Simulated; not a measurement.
# ZrO2: response to strain, part 2 of 2

Aim: deform ZrO2 (zz strain of -1 %) and compute stress, forces and field gradients with LAPW, PAW and all-electron datasets made for the crystal.

DFT PBEsol; a database cell (COD). «Crystal datasets» are all-electron PAW datasets made for this crystal.

## Step 5: Datasets made for this crystal

Input file input.yaml:

```yaml
crystal:
  lattice:
    - [3.5961, 0.0, 0.0]
    - [0.0, 3.5961, 0.0]
    - [0.0, 0.0, 5.12523]
  atoms:
    - { symbol: Zr, position: [0.0, 0.0, 0.0] }
    - { symbol: Zr, position: [0.5, 0.5, 0.5] }
    - { symbol: O, position: [0.0, 0.5, 0.203] }
    - { symbol: O, position: [0.0, 0.5, 0.703] }
    - { symbol: O, position: [0.5, 0.0, 0.297] }
    - { symbol: O, position: [0.5, 0.0, 0.797] }
kpoints:
  mp_grid: { grid: [6, 6, 4] }
scf:
  occupations: { method: fermi_dirac, width: 0.01 }
hamiltonian:
  xc: pbesol
  pseudopotentials: { kind: all_electron, datasets: crystal }
output:
  forces: true
  stress: true
  eigenvalues: true
  efg: { contact_densities: true }
```

Command:

```
dft run input.yaml --threads 2 --pin off --max-ram 8192MiB --backend cpu --events-out ev --progress --plain --runs-dir out
```

What it wrote:

```text
hamiltonian.pseudopotentials.datasets: crystal makes datasets for this crystal and solves the spheres of its atoms anew in each pass: cutoff 400.0 eV, the density's 1600.0 eV; for an error of 0.50 meV an atom under PBE, 3.0 meV for the cell; an energy difference from a run of another recipe may be off by several times the error for the cell, under r2SCAN by more, where some 0.1 meV an atom stays at smaller errors; O in spheres of 0.984 Å, 6 of its electrons in bands; Zr in spheres of 1.090 Å, 12 of its electrons in bands
Zr: output.efg is read without spin–orbit coupling, which moves field gradients at and beside such atoms by some per cent and up to a factor of two; PAW files take it under magnetization.noncollinear and magnetization.spin_orbit
Engine: dft
Pseudopotentials: kind: all_electron
Pseudopotential: Zr, paw, valence charge 12, recommended cutoff 400 eV (normal), Koelling and Harmon's equation, gaussian nucleus
Pseudopotential: O, paw, valence charge 6, recommended cutoff 400 eV (normal), Koelling and Harmon's equation, gaussian nucleus
Functional definition: PBEsol
  exchange = pbesol_x
  correlation = pbesol_c
Crystal: 6 atoms, lattice volume = 66.279 Å³
Basis set: ecut = 400 eV, 1213 PW (Γ), exchange–correlation on 48×48×72 points (8 copies of the dense FFT grid, shifted against one another)
Bands: 30, of which v1, the nominal top of the filled ones, is band 24 counted from 1 (23 counted from 0)
Symmetry: 16 space group operations
Space group: P42/nmc (ITA 137), of the structure as read, at distance tolerance 4.0e-5 Å
k-points: 30 of 144
Non-local potential: Zr, projectors of the file, l = 0: 2, l = 1: 2, l = 2: 1
Non-local potential: O, projectors of the file, l = 0: 1, l = 1: 2
PAW form: soft (Blöchl's): semilocal exchange-correlation on the pseudo side does not see the compensation charge
PAW one-centre angular grid: Zr, 590 points (default); XC on its mesh's 1815 points in the sphere
PAW one-centre angular grid: O, 110 points (default); XC on its mesh's 1939 points in the sphere
Initial density: superposition of atomic densities (neutral atoms: chi_scale 0, normalization atom)
Initial wavefunctions: pseudopotential atomic-orbital guess
Functional: x = pbesol(κ = 0.804, μ = 0.12345679012345678), c = pbesol(β = 0.046)
iter 1 solved again at ethr=5.78e-2 eV; its pass at ethr=1.00e-1 eV (dr2=2.77e1 eV) is discarded
SCF iter   1: F=—  HF=-203929.009274 eV  |F-HF|=—  |Δ(HF+E_count)|=         —  Δρ=2.00e-1  dr2=2.74e1  ethr=5.78e-2  ⟨swp⟩=2.0  Hψ=4390  notcnv=0
preconditioner: auto → Resta (q_TF=auto, 2.585 Å⁻¹)  ε∞=3.7  [insulator: Δε(μ)=7.205 eV  Ē_g=18.427 eV  σ=0.010 eV  W_gap=1.00  n_scr=20 (ndim 8)  ℏωp=30.3 eV  f_vac=0.000  D(μ)=0.00/eV (n_scr^D=0)  ε∞_Penn≈3.7]
iter 2 solved again at ethr=1.85e-3 eV; its pass at ethr=5.71e-2 eV (dr2=8.88e-1 eV) is discarded
SCF iter   2: F=—  HF=-203922.094104 eV  |F-HF|=—  |Δ(HF+E_count)|=    6.92e0  Δρ=5.80e-2  dr2=8.84e-1  ethr=1.85e-3  ⟨swp⟩=3.1  Hψ=4417  notcnv=0  defer=8
SCF iter   3: F=—  HF=-203921.829351 eV  |F-HF|=—  |Δ(HF+E_count)|=   2.65e-1  Δρ=2.82e-2  dr2=3.19e-1  ethr=1.84e-3  ⟨swp⟩=2.2  Hψ=1809  notcnv=0  defer=4
SCF iter   4: F=—  HF=-203921.772527 eV  |F-HF|=—  |Δ(HF+E_count)|=   5.68e-2  Δρ=4.80e-3  dr2=1.30e-2  ethr=6.64e-4  ⟨swp⟩=3.6  Hψ=2002  notcnv=0  defer=22
SCF iter   5: F=—  HF=-203921.778178 eV  |F-HF|=—  |Δ(HF+E_count)|=   5.65e-3  Δρ=1.44e-3  dr2=1.31e-3  ethr=2.71e-5  ⟨swp⟩=4.3  Hψ=2470  notcnv=0  defer=32
SCF iter   6: F=—  HF=-203921.778314 eV  |F-HF|=—  |Δ(HF+E_count)|=   1.36e-4  Δρ=3.88e-4  dr2=1.23e-4  ethr=2.72e-6  ⟨swp⟩=3.8  Hψ=2488  notcnv=0  defer=19
SCF iter   7: F=—  HF=-203921.778380 eV  |F-HF|=—  |Δ(HF+E_count)|=   6.61e-5  Δρ=7.42e-5  dr2=4.88e-6  ethr=2.56e-7  ⟨swp⟩=3.6  Hψ=1961  notcnv=0  defer=3
SCF iter   8: F=—  HF=-203921.778381 eV  |F-HF|=—  |Δ(HF+E_count)|=   1.66e-6  Δρ=2.98e-5  dr2=6.07e-7  ethr=1.02e-8  ⟨swp⟩=3.5  Hψ=1971  notcnv=0  defer=2
SCF iter   9: F=-203921.778382 eV  HF=-203921.778382 eV  |F-HF|=1.69e-8  |Δ(HF+E_count)|=   1.27e-7  Δρ=6.27e-6  dr2=2.64e-8  ethr=1.26e-9  ⟨swp⟩=4.0  Hψ=2071  notcnv=0  defer=1
SCF 1 converged in 9 iterations: F = -203921.778377 eV  dr2 = 2.64e-8
  Residual-converged pass: ⟨swp⟩=4.6  Hψ=2601  notcnv=0  max |occ|·‖R‖ = 6.7e-6 eV (tolerance 6.7e-6 eV)  dr2=2.92e-8  dr2_onsite=1.04e-8  max |Δocc| = 0.0e0
SCF converged after 9 iterations
Free energy (F): -203921.778377 eV
Harris-Foulkes:  -203921.778377 eV  (|F-HF|=1.69e-8)
Internal energy: -203921.778377 eV  (E = F + TS)
E sigma→0 (E₀):  -203921.778377 eV
Past the cutoff: the bands carry plane waves up to 1.75 times it, of which those up to 1.5 times it add -0.000117 eV an atom, each by itself; the spheres take 0.000122 eV an atom off the energy for waves past 1.75 times it
By the cutoff:   a pressure is off by up to 0.006 GPa (1.2 times the spheres' own share and the shells' term, over an atom's volume, and 0.004 GPa: a bound that held against runs at twice the plane waves)
Past the cutoffs: a stress includes 0.0017 GPa for waves and charges beyond them, in addition to the slope of what the spheres take
In the spheres:  the bands' charges fall short by 1.5e-6 e at most (sound up to 1e-3)
Fermi energy:    14.624740 eV
--- Per-component energies (eV) ---
  The terms above E_closure are by the made datasets' own strengths, without shells solved beside the bands.
--- Forces (eV/Å), atoms counted from 1 ---
  atom   1  Zr    -0.00000000     0.00000000    -0.00000000
  atom   2  Zr     0.00000000     0.00000000    -0.00000000
  atom   3  O     -0.00000000     0.00000000     0.01589927
  atom   4  O     -0.00000000     0.00000000     0.01589927
  atom   5  O      0.00000000     0.00000000    -0.01589927
  atom   6  O      0.00000000     0.00000000    -0.01589927
  max |Σ_I F_I| component: 1.73e-17 eV/Å
--- Stress (GPa, compression-positive) ---
       -1.161228       0.000000      -0.000000
        0.000000      -1.161228       0.000000
       -0.000000       0.000000       3.115876
  P = ⅓ Tr σ = 0.2645 GPa (2.645 kbar)
--- PAW observables at the nuclei: V_zz in 10²¹ V/m², potentials from the cell's mean, atoms counted from 1 ---
  atom   1  Zr V_zz =    +5.269973   η = 0.0000   by run symmetry: allowed
            electrostatic potential = -5924.771350 V   contact ρ = 489782.436140 e/Å³
  atom   2  Zr V_zz =    +5.269973   η = 0.0000   by run symmetry: allowed
            electrostatic potential = -5924.771350 V   contact ρ = 489782.436140 e/Å³
  atom   3  O  V_zz =    +1.174147   η = 0.0349   by run symmetry: allowed
            electrostatic potential = -627.553900 V   contact ρ = 2143.676921 e/Å³
  atom   4  O  V_zz =    +1.174147   η = 0.0349   by run symmetry: allowed
            electrostatic potential = -627.553900 V   contact ρ = 2143.676921 e/Å³
  atom   5  O  V_zz =    +1.174147   η = 0.0349   by run symmetry: allowed
            electrostatic potential = -627.553900 V   contact ρ = 2143.676921 e/Å³
  atom   6  O  V_zz =    +1.174147   η = 0.0349   by run symmetry: allowed
            electrostatic potential = -627.553900 V   contact ρ = 2143.676921 e/Å³
--- Band table (eV; the first three rows and the last of 30) ---
  k-point 0: bands = ["-34.6180", "-34.5567", "-13.2710", "-12.6992", "-12.6992", "-12.5524", "-12.5276", "-12.5276", "-4.9598", "-3.7171", "-2.9136", "-2.6431", "7.4637", "7.8349", "7.9959", "7.9959", "10.1103", "10.1103", "11.3229", "11.3229", "12.1396", "12.4568", "12.4568", "12.5856", "16.5477", "17.1124", "17.7520"]
  k-point 1: bands = ["-34.6090", "-34.5657", "-13.1787", "-12.6744", "-12.6744", "-12.6731", "-12.5529", "-12.5529", "-4.6769", "-3.5776", "-3.2488", "-2.8147", "7.9994", "8.1757", "8.1757", "8.4262", "9.5116", "9.5116", "11.1761", "11.6915", "11.8004", "11.8004", "12.5067", "12.5067", "16.7163", "17.3665", "17.6705"]
  k-point 2: bands = ["-34.5874", "-34.5874", "-12.9398", "-12.9398", "-12.6184", "-12.6184", "-12.6096", "-12.6096", "-3.9841", "-3.9841", "-3.2157", "-3.2157", "8.6347", "8.6347", "8.7863", "8.7863", "9.4142", "9.4142", "9.9295", "9.9295", "12.1275", "12.1275", "12.5561", "12.5561", "17.1600", "17.1600", "17.8012"]
  k-point 29: bands = ["-34.5522", "-34.5522", "-13.0696", "-13.0696", "-13.0696", "-13.0696", "-12.7116", "-12.7116", "-3.1020", "-3.1020", "-3.1020", "-3.1020", "8.2714", "8.2714", "8.6166", "8.6166", "10.7831", "10.7831", "10.7831", "10.7831", "11.1641", "11.1641", "12.5461", "12.5461", "17.7604", "17.7604", "18.2378"]
```

Run time: 8.7 s. Hardware: 2 threads of Arm Neoverse V1, shared host; peak memory 0.6 GiB.

Result: pressure 0.26 GPa; gap on the k mesh 3.87 eV; largest force 0.016 eV/Å; Vzz Zr1 5.27 (η = 0.00), O3 1.17 (η = 0.03) (10²¹ V/m²).

## Step 6: Stress and forces compared

Stress (GPa, compression positive):

| method | xx | yy | zz | yz | xz | xy |
| --- | --- | --- | --- | --- | --- | --- |
| LAPW | -1.16 | -1.16 | 3.11 | 0.00 | 0.00 | 0.00 |
| PAW | -1.13 | -1.13 | 3.13 | 0.00 | 0.00 | 0.00 |
| crystal datasets | -1.16 | -1.16 | 3.12 | 0.00 | 0.00 | 0.00 |

Forces (eV/Å):

| atom | LAPW x | LAPW y | LAPW z | PAW x | PAW y | PAW z | crystal datasets x | crystal datasets y | crystal datasets z |
| --- | --- | --- | --- | --- | --- | --- | --- | --- | --- |
| Zr1 | 0.000 | 0.000 | 0.000 | 0.000 | 0.000 | 0.000 | 0.000 | 0.000 | 0.000 |
| Zr2 | 0.000 | 0.000 | 0.000 | 0.000 | 0.000 | 0.000 | 0.000 | 0.000 | 0.000 |
| O3 | 0.000 | 0.000 | 0.016 | 0.000 | 0.000 | 0.020 | 0.000 | 0.000 | 0.016 |
| O4 | 0.000 | 0.000 | 0.016 | 0.000 | 0.000 | 0.020 | 0.000 | 0.000 | 0.016 |
| O5 | 0.000 | 0.000 | -0.016 | 0.000 | 0.000 | -0.020 | 0.000 | 0.000 | -0.016 |
| O6 | 0.000 | 0.000 | -0.016 | 0.000 | 0.000 | -0.020 | 0.000 | 0.000 | -0.016 |

| method | pressure (GPa) | gap on the k mesh (eV) | largest force (eV/Å) | Vzz Zr1 (10²¹ V/m²) | Vzz O3 (10²¹ V/m²) | SCF cycles, all passes |
| --- | --- | --- | --- | --- | --- | --- |
| LAPW | 0.26 | 3.87 | 0.016 | – | – | 10 |
| PAW | 0.29 | 3.87 | 0.020 | 5.22 | 1.17 | 6 |
| crystal datasets | 0.26 | 3.87 | 0.016 | 5.27 | 1.17 | 9 |

## Step 7: Outcome

What follows sums up all 2 parts.

| quantity | value |
| --- | --- |
| pressure | LAPW 0.26, PAW 0.29, crystal datasets 0.26 GPa |
| largest shear or deviatoric stress (LAPW) | 2.85 GPa |

What this shows: The largest part of the stress beyond the pressure is 2.85 GPa in size, in the zz component; the atoms are carried along and not relaxed. No run of the undeformed cell stands beside it, so the pressure holds what the given cell had before the change. PAW: stress within 0.04 GPa of LAPW. Crystal datasets: stress within 0.01 GPa of LAPW.
